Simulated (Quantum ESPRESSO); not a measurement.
# As in Quantum ESPRESSO: the effect of exact exchange

Crystal: As.

```
CELL_PARAMETERS angstrom
1.88080 1.08588 3.51406
-1.88080 1.08588 3.51406
0.00000 -2.17176 3.51406
ATOMIC_POSITIONS crystal
As 0.22600 0.22600 0.22600
As 0.77400 0.77400 0.77400
```

Alike in all runs:

| Quantity | Value |
| --- | --- |
| Program | Quantum ESPRESSO 7.5 |
| Task | single point |
| Functional | PBE0 |
| Potentials or basis | SG15 PBE 1.2 |
| Cutoff | 952 eV |
| Density cutoff | 3810 eV |
| k mesh | 4 × 4 × 4 |
| Occupations | fermi-dirac, width 0.05 eV |
| Spin | no spin polarisation |

```csv
exact exchange,gap on the mesh (eV)
0.05,?
0.1,0.45
0.15,0.64
0.25,0.97
0.35,1.25
0.5,1.65
```

Question: What does the run with exact exchange 0.05 give?

Answer: gap on the mesh 0.26 eV.

Worked out: A parabola through the other rows of the gap on the mesh, of slope 3.77 eV per unit of exact exchange there, extrapolates to 0.27 eV, against the run's 0.26.

Caveats: all runs use coarse meshes.

A k mesh can miss the band edges.

Timing: 6 timed runs behind this (PBE0 single point; inputs of 2 atoms) took 2 to 4 min of wall time each (median 2.7 min), on 2 MPI ranks of Arm Neoverse V2. Launch command: `OMP_NUM_THREADS=1 mpirun -n 2 pw.x -nk 2 -in pw.in > pw.out`. The hosts were shared, so the times are rough.
